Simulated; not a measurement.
# MgH₂Se₂O₈: do the settings matter for the field gradients?

Cell: a computed structure from the Materials Project (it need not be an observed phase), atoms as given.

```cif
data_MgH2Se2O8
_symmetry_space_group_name_H-M 'P2_1/c'
_symmetry_Int_Tables_number 14
_cell_length_a 5.2122
_cell_length_b 8.6906
_cell_length_c 8.5727
_cell_angle_alpha 90.000
_cell_angle_beta 118.470
_cell_angle_gamma 90.000
loop_
_atom_site_label
_atom_site_type_symbol
_atom_site_symmetry_multiplicity
_atom_site_Wyckoff_symbol
_atom_site_fract_x
_atom_site_fract_y
_atom_site_fract_z
Mg Mg 2 a 0.0000 0.0000 0.0000
H H 4 e 0.5582 0.9868 0.3474
Se Se 4 e 0.3356 0.8182 0.7850
O11 O 4 e 0.6871 0.0814 0.3981
O13 O 4 e 0.3419 0.3511 0.5419
O17 O 4 e 0.9417 0.3682 0.6849
O21 O 4 e 0.6948 0.1352 0.7797
```

One atom of each set is listed.

Reference run. Computed with an electronic-structure code: DFT, PBE, plane waves and PAW, scalar-relativistic, 420 eV cutoff, Γ-centred 5×3×3 k-points, Fermi–Dirac smearing 0.02 eV.

Task: The input is changed as follows: `hamiltonian.xc`: pbe → lda. What happens to V_zz (10²¹ V/m²) and η?

Result: 

```csv
site,V_zz reference,η reference,V_zz changed,η changed
Mg,0.67,0.12,0.63,0.15
H,2.50,0.21,2.57,0.20
Se,6.11,0.43,5.82,0.46
O11,-15.76,0.98,15.51,0.96
O13,18.45,0.16,18.09,0.16
O17,18.59,0.05,18.25,0.05
O21,18.19,0.27,17.84,0.27
```

The largest change of V_zz along a kept axis is on O13, from 18.45 to 18.09. The whole tensor moves most on O11, by 0.61 along its most changed direction. In per cent, |V_zz| changes by -6 on Mg, +3 on H, -5 on Se, -2 on O (all sites that start above 0.5, bar those whose gradient vanishes or changes sign or whose main axis turns by over 40°). On O11 the largest principal value lies along another axis in the second run, so the two V_zz can't be compared directly. At these positions the changed run has forces up to 0.9 eV/Å, so its atoms aren't at their own equilibrium. Its pressure is -7 GPa, against -1 GPa in the reference run. SCF iterations: 8 and 10.

On the reference run: The largest force is 0.3 eV/Å, so the atoms aren't at the calculated equilibrium and relaxing them would move these values.

Time and hardware: of two timed runs behind this (inputs of 26 atoms), the shorter took 53 s of wall time and the longer 57 s, on one thread of Arm Neoverse V2. Launch command: `dft run input.yaml --threads 1 --pin off --max-ram 3072MiB --backend cpu --events-out ev --progress --plain --runs-dir out`. The hosts were shared, and the program was a development build.
